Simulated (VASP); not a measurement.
**NaCN: single point with HSE(alpha, omega)**

NaCN:

```
CELL_PARAMETERS angstrom
-1.84283 2.80521 2.41487
1.84283 -2.80521 2.41487
1.84283 2.80521 -2.41487
ATOMIC_POSITIONS crystal
Na 0.01142 0.01142 0.00000
N 0.37245 0.87245 0.50000
C 0.61613 0.11613 0.50000
```

The cell comes from a database or a generator and needn't be the stable form of this composition.

| Item | Value |
| --- | --- |
| Program | VASP 6.6.1 |
| Task | single point |
| Functional | HSE(alpha, omega) |
| Potentials or basis | VASP PAW PBE potentials, release 64 (Na_pv, N, C) |
| Cutoff | 520 eV |
| k mesh | 5 × 5 × 5 |
| Occupations | fermi-dirac, width 0.05 eV |
| Spin | no spin polarisation |
| Screening parameter | 0.1 |
| Grid for exact exchange (PRECFOCK) | Fast |
| Further INCAR settings | ALGO = Normal; EDIFF = 1e-06; NBANDS = 15 |

```
Pressure               : -1.5 GPa
Largest force          : 1.010 eV/Å
Band gap on the k mesh : 7.60 eV, indirect (least direct gap 7.66 eV)
```

Forces in eV/Å, atoms in the order of the input:
```
Na   0.000  0.000  0.088
N    0.000  0.000  0.921
C    0.000  0.000 -1.010
```

Stress tensor (GPa, compression positive):
```
-0.57  0.00  0.00
 0.00 -0.38  0.00
 0.00  0.00 -3.65
```

Levels at points of the mesh, in eV from the valence-band top:
```
           k point  band 6  band 7  band 8  band 9  band 10  band 11
(0.00, 0.00, 0.00)   -1.61   -0.83   -0.61    7.91     9.55    10.58
```

Wall time 5.2 min on 1 thread of Intel(R) Xeon(R) 6975P-C (Granite Rapids), with other jobs on the host, peak memory 0.29 GiB.

Caveat: the k mesh is coarse (spacing up to 0.43 Å⁻¹), so the values aren't converged, least of all with exact exchange; the standard files for N, O and F lose accuracy on very short bonds; the PAW data sets were made with another functional, which shifts forces and pressure a little; an odd mesh through Γ misses points on the zone boundary, where band edges often lie.
